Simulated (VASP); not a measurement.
# NbTe4 (P4/mcc) in VASP: notebook, part 2 of 2

VASP 6.6.1. The steps go on from the part before.

## (3) Relaxation of cell and atoms, PBEsol

This run uses another cell than the first one, of 28.58 Å³/atom, 0.990 times its volume.

File INCAR:

```
PREC     = Accurate       # precision mode
ENCUT    = 600            # plane-wave cutoff, eV
EDIFF    = 1E-7           # SCF threshold, eV
ISMEAR   = 1              # smearing method
SIGMA    = 0.1            # smearing width, eV
LREAL    = False          # projectors in reciprocal space
LASPH    = True           # aspherical terms in the spheres
NELM     = 80             # most SCF steps
ALGO     = Normal         # electronic algorithm
ISIF     = 3              # what is computed and relaxed
LWAVE    = False          # write WAVECAR
LCHARG   = False          # write CHGCAR
GGA      = PS             # functional
IBRION   = 2              # ionic algorithm
NSW      = 90             # ionic steps
EDIFFG   = -0.005         # ionic threshold
KPAR     = 4
```

File KPOINTS:

```
Automatic mesh
0
Gamma
  6 6 6
```

File POSCAR:

```
NbTe4                                   
1.0
    6.4926301978      0.0000000000      0.0000000000
    0.0000000000      6.4926301978     -0.0000000000
    0.0000000000      0.0000000000      6.7802561551
  Nb              Te            
     2     8
Direct
     0.0000000000000000    0.0000000000000000    0.2500000000000000
     0.0000000000000000    0.0000000000000000    0.7500000000000000
     0.1451616881117628    0.3252588106186358    0.0000000000000000
     0.6747411893813642    0.1451616881117628    0.0000000000000000
     0.8548383118882371    0.6747411893813642    0.0000000000000000
     0.3252588106186358    0.8548383118882371    0.0000000000000000
     0.8548383118882371    0.3252588106186358    0.5000000000000000
     0.3252588106186358    0.1451616881117628    0.5000000000000000
     0.1451616881117628    0.6747411893813642    0.5000000000000000
     0.6747411893813642    0.8548383118882371    0.5000000000000000
```

Potentials or basis: VASP PAW PBE potentials, release 64 (Nb_sv, Te).

The run is started by

```sh
$ cat potpaw_PBE.64/Nb_sv/POTCAR potpaw_PBE.64/Te/POTCAR > POTCAR
$ mpirun -np 4 vasp_std > vasp.out
```

OUTCAR:

```text
PREC = Accurate
   ENCUT = 600
   EDIFF = 1E-7
   ISMEAR = 1
   LREAL = False
   LASPH = True
   NELM = 80
   ISIF = 3
   GGA = PS
   IBRION = 2
   NSW = 90
   EDIFFG = -0.005

 ion  position               nearest neighbor table
   1  0.000  0.000  0.250-   3 2.87   4 2.87   5 2.87   6 2.87   7 2.87   8 2.87   9 2.87  10 2.87

   2  0.000  0.000  0.750-   3 2.87   4 2.87   5 2.87   6 2.87   7 2.87   8 2.87   9 2.87  10 2.87

   3  0.145  0.325  0.000-   1 2.87   2 2.87   5 2.95   4 3.27   6 3.27   6 3.63   4 3.63
[... 1413 lines left out ...]
  external PRESSURE =      -0.0144394 kB  Pullay stress =       0.0000000 kB

 VOLUME and BASIS-vectors are now :
 -----------------------------------------------------------------------------
  energy-cutoff  :      600.00
  volume of cell :      285.84
      direct lattice vectors                 reciprocal lattice vectors
     6.492513915  0.000000000  0.000000000     0.154023544  0.000000000  0.000000000
     0.000000000  6.492513915 -0.000000000     0.000000000  0.154023544  0.000000000
     0.000000000  0.000000000  6.780940860     0.000000000  0.000000000  0.147472161

 POSITION                                       TOTAL-FORCE (eV/Angst)
 -----------------------------------------------------------------------------------
      6.49251      0.00000      1.69524        -0.000000      0.000000     -0.000000
      0.00000      6.49251      5.08571        -0.000000      0.000000     -0.000000
      0.94230      2.11193     -0.00000        -0.002244      0.001531     -0.000000
      4.38059      0.94230     -0.00000        -0.001531     -0.002244      0.000000
      5.55022      4.38059      6.78094         0.002244     -0.001531      0.000000
      2.11193      5.55022      6.78094         0.001531      0.002244     -0.000000
      5.55022      2.11193      3.39047         0.002244      0.001531     -0.000000
      2.11193      0.94230      3.39047         0.001531     -0.002244      0.000000
      0.94230      4.38059      3.39047        -0.002244     -0.001531      0.000000
      4.38059      5.55022      3.39047        -0.001531      0.002244     -0.000000
 -----------------------------------------------------------------------------------
    total drift:                                0.000000     -0.000000      0.000000

  FREE ENERGIE OF THE ION-ELECTRON SYSTEM (eV)
  ---------------------------------------------------
  free  energy   TOTEN  =       -53.5328561773 eV

  energy  without entropy=      -53.5343611645  energy(sigma->0) =      -53.53335784

 reached required accuracy - stopping structural energy minimisation
```

Run time: 4.4 min. Hardware: 4 MPI ranks of Intel Xeon Platinum 8488C (Sapphire Rapids), shared host; peak memory 0.74 GiB.

Results:

| Property | Result |
| --- | --- |
| Free energy | -53.5329 eV |
| Energy gained by relaxing | 0.0 meV/atom |
| Ionic steps | 2 |
| Pressure after relaxing | 0.0 GPa |
| Band gap on the k mesh | none (metal or under the smearing width) |

Forces in eV/Å, atoms in the order of the input:
```
Nb   0.000  0.000  0.000
Nb   0.000  0.000  0.000
Te  -0.002  0.002  0.000
Te  -0.002 -0.002  0.000
Te   0.002 -0.002  0.000
Te   0.002  0.002  0.000
Te   0.002  0.002  0.000
Te   0.002 -0.002  0.000
Te  -0.002 -0.002  0.000
Te  -0.002  0.002  0.000
```

Final structure:
```
Nb Te
1.0
     6.49251    0.00000    0.00000
     0.00000    6.49251    0.00000
     0.00000    0.00000    6.78094
Nb Te
2 8
Direct
  0.00000 0.00000 0.25000
  0.00000 0.00000 0.75000
  0.14514 0.32529 0.00000
  0.67471 0.14514 0.00000
  0.85486 0.67471 0.00000
  0.32529 0.85486 0.00000
  0.85486 0.32529 0.50000
  0.32529 0.14514 0.50000
  0.14514 0.67471 0.50000
  0.67471 0.85486 0.50000
```

Caveat: the PAW data sets were made with another functional, which shifts forces and pressure a little. The run has no spin-orbit coupling, so splittings on Te are missing.
